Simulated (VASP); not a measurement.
Runs of VASP 6.6.1 on NiO. Symmetry: Fm-3m, No. 225, cubic system. Conventional cell: a = 4.183 Å, b = 4.183 Å, c = 4.183 Å, α = 90.00°, β = 90.00°, γ = 90.00°. Around Ni (site symmetry m-3m) lie 6 O at 2.09 Å. O (site symmetry m-3m) is surrounded by 6 Ni at 2.09 Å. 

| level | potentials or basis | spin | U | fixed moment (μB) | gap on the mesh (eV) | pressure (GPa) | moment (μB) |
| --- | --- | --- | --- | --- | --- | --- | --- |
| PBE+U | VASP PAW PBE potentials, release 64 (Ni, O) | collinear, ferromagnetic start | Ni d U = 7 eV | - | 2.85 | 0.9 | 2.00 |
| PBE+U | VASP PAW PBE potentials, release 64 (Ni, O) | collinear, random start | Ni d U = 8 eV | - | 3.02 | -0.5 | 2.00 |
| PBE+U | VASP PAW PBE potentials, release 64 (Ni, O) | collinear, random start | Ni d U = 7 eV | - | 2.85 | 1.0 | 2.00 |
| PBE+U | VASP PAW PBE potentials, release 64 (Ni, O) | collinear, ferromagnetic start | Ni d U = 8 eV | - | 3.02 | -0.5 | 2.00 |
| LDA+U | VASP PAW LDA potentials, release 64 (Ni, O) | collinear, ferromagnetic start | Ni d U = 8 eV | - | 2.75 | -19.7 | 2.00 |
| PBE+U | VASP PAW PBE potentials, release 64 (Ni, O) | non-collinear, random start, SOC | Ni d U = 7 eV | - | - | 1.0 | 2.00 |
| PBE+U | VASP PAW PBE potentials, release 64 (Ni, O) | collinear, ferromagnetic start | Ni d U = 8 eV | 4 | - | 82.2 | 4.00 |
| PBE+U | VASP PAW PBE potentials, release 64 (Ni, O) | collinear, ferromagnetic start | Ni d U = 7 eV | 1 | - | (a) | 1.00 |

Alike in all rows: task single point; cell as given; k mesh 8 × 8 × 8; cutoff (eV) 520; smearing gaussian 0.05 eV.

Question: Estimate the missing entries.

Answer: (a) -5.7.

Caveats: a cell with one magnetic atom can't hold antiferromagnetic order, which such compounds often take; the total moment is fixed, so each spin has its own Fermi level (some runs); the moment is held away from its start (some runs); the pressure on the cell as given is tens of GPa (some runs).

A k mesh can miss the band edges.

Wall times with 2 atoms in the input: LDA+U single point, 16 s; PBE+U single point (6 runs), 19 to 31 s each; PBE+U single point with spin-orbit coupling, 11 min. They ran on one MPI rank of Intel Xeon Platinum 8375C (Ice Lake). Launch command of the longest: `mpirun -np 1 vasp_ncl > vasp.out`. The times give a sense of scale, and aren't a controlled comparison. The hosts were shared with other jobs, which can slow a run.
